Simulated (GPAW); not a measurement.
Crystal: HfS2.

```
Hf S
1.0
     3.63966    0.00000    0.00000
    -1.81983    3.15204    0.00000
     0.00000    0.00000    6.05556
Hf S
1 2
Direct
  0.00000 0.00000 0.00000
  0.33333 0.66667 0.23605
  0.66667 0.33333 0.76395
```

The cell is a database's computed one.

```yaml
Program: GPAW 26.7.0
Task: relaxation of cell and atoms
Functional: PBE
Dispersion: D4
Potentials_or_basis: GPAW PAW data sets (gpaw-data 1.2.1)
Cutoff: 600 eV
Basis: pw
k_mesh: 6 × 6 × 3
Occupations: fermi-dirac, width 0.05 eV
Spin: no spin polarisation
```

At the start: pressure 0.2 GPa; volume 23.16 Å³/atom.

Question: Where does the relaxation end?

Answer: Over 13 steps the energy falls by 4.3 meV/atom and the volume is 22.16 Å³/atom (-4.3 %); space group P-3m1 (No. 164, to 0.05 Å).

The path:
```csv
step,energy change (eV),largest force (eV/Å),pressure (GPa),volume (Å³)
1,0.0000,0.2373,0.17,69.47
2,-0.0015,0.1892,-0.06,69.50
3,-0.0045,0.0179,-0.78,69.47
4,-0.0051,0.0015,-0.80,69.35
5,-0.0074,0.0426,-0.47,68.49
6,-0.0079,0.0146,-0.14,68.13
7,-0.0083,0.0242,0.15,67.87
8,-0.0088,0.0550,0.35,67.65
9,-0.0100,0.0985,0.64,67.14
10,-0.0114,0.1086,0.71,66.58
11,-0.0125,0.0660,0.43,66.31
12,-0.0130,0.0170,0.09,66.42
13,-0.0130,0.0013,0.00,66.48
```

Final structure:
```cif
data_structure
_symmetry_space_group_name_H-M 'P 1'
_symmetry_Int_Tables_number 1
_cell_length_a 3.6220
_cell_length_b 3.6220
_cell_length_c 5.8517
_cell_angle_alpha 90.000
_cell_angle_beta 90.000
_cell_angle_gamma 120.000
_cell_volume 66.48
loop_
_atom_site_label
_atom_site_type_symbol
_atom_site_fract_x
_atom_site_fract_y
_atom_site_fract_z
_atom_site_occupancy
Hf1 Hf 0.00000 0.00000 0.00000 1
S1 S 0.33333 0.66667 0.24817 1
S2 S 0.66667 0.33333 0.75183 1
```

Caveat: the real-space grid changes only in steps as the cell moves.

Timing: the PBE+D4 cell relaxation behind this (3 atoms in its input) took 6.6 min of wall time on one thread of Arm Neoverse V1. The host was shared with other jobs, which can slow a run.
